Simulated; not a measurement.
Suppose TiSeS takes space group P4mm (No. 99), with Ti on 1a; Se on 1b; S on 1a.

Method: DFT PBE, scalar-relativistic, plane waves, PAW. Cutoff 420 eV, Γ-centred mesh, Gaussian smearing, no spin polarisation.

Energies over the elements count from the elements' standard structures at the same level, with no fitted energy shifts.

Problem. Give the relaxed lattice parameters and positions.

Solution.

Space group P4mm (No. 99). a = 3.639 Å, b = 3.639 Å, c = 4.789 Å, α = 90.00°, β = 90.00°, γ = 90.00°
```
atom  site  symmetry       x       y       z
  Ti    1a       4mm  0.0000  0.0000  0.9088
  Se    1b       4mm  0.5000  0.5000  0.7874
   S    1a       4mm  0.0000  0.0000  0.3531
```

Around Ti lie 1 S at 2.13 Å, 4 Se at 2.64 Å and 1 S at 2.66 Å; Se is surrounded by 4 Ti at 2.64 Å; S has 1 Ti at 2.13 Å and 1 Ti at 2.66 Å. Another local minimum with the same sites may exist.

Problem. And its energy and gap?

Solution. The energy over the elements is −0.85 eV/atom and the gap on the 12×12×10 mesh of the 3-atom cell is 0 eV (a metal).

The last run used Gaussian smearing of 0.10 eV. The reference forms of S and Se are held partly by dispersion forces, which this level lacks. Symmetry constrained the relaxation, so the result can be a saddle point. Another cell of TiSeS relaxed alike, in P3m1 (a Materials Project cell), lies 0.37 eV/atom lower, so this cell isn't the stable form at this level.

Wall-clock times with 3 atoms in the input, where recorded: PBE single point, 16 s; PBE cell relaxation (3 runs), 73 s to 3.1 min each. They ran on one thread of Intel Xeon at 2.7 GHz. Launch command: `dft run input.yaml --threads 1 --pin off --max-ram 2560MiB --backend cpu --events-out ev --progress --plain --runs-dir out`. This isn't a like-for-like benchmark. The hosts were shared, so the times are rough. The program was a development build.
